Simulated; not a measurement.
## A point defect in W

All numbers below come from an electronic-structure code, DFT PBE, scalar-relativistic, plane waves, PAW. Settings: 420 eV cutoff, 4×4×4 k-mesh, Gaussian smearing of 0.10 eV, no spin polarisation.

Host crystal, relaxed:

```
W
1.0
    -1.59178    1.59178    1.59178
     1.59178   -1.59178    1.59178
     1.59178    1.59178   -1.59178
W
1
Cartesian
  0.0000 0.0000 0.0000
```

Supercell of 32 atoms, rows in host cell vectors: 2 4 2; 0 2 -2; -2 2 0. Atoms relax at the host's cell from a start displaced at random by 0.06 Å near the defect, so other minima may exist. The cell is small, so energies carry finite-size errors of tenths of an eV. The host is a metal. Atoms are taken from and returned to the elements' standard states.

Spin-orbit coupling is left out, which matters for the bands and energies of heavy elements.

The defect is an interstitial at (0.250, 0.500, 0.750) of the host cell.

```json
{"charge": "0", "E_f at the valence band top (eV)": "10.52", "moment (μB)": "0.00", "largest move (Å)": "1.15", "atoms near the site": "1 W at 2.31 Å, 1 W at 2.32 Å, 3 W at 2.64 Å, 3 W at 2.71 Å"}
```

Task: Which element is it? Judge by the nearest distance in charge 0 and covalent radii.
A. Ba
B. Ca
C. Cs
D. W
E. Rb

Result: D. The nearest neighbour is W at 2.31 Å, and the summed covalent radii with W are 3.77 Å for Ba, 3.38 Å for Ca, 4.06 Å for Cs, 3.82 Å for Rb, 3.24 Å for W, so W fits best. Bonds can miss such sums by a tenth of an ångström or more.

Cost: 2 runs of about 3.3 core-hours in all, on Intel Xeon Platinum 8259CL (Skylake/Cascade Lake) (shared hosts).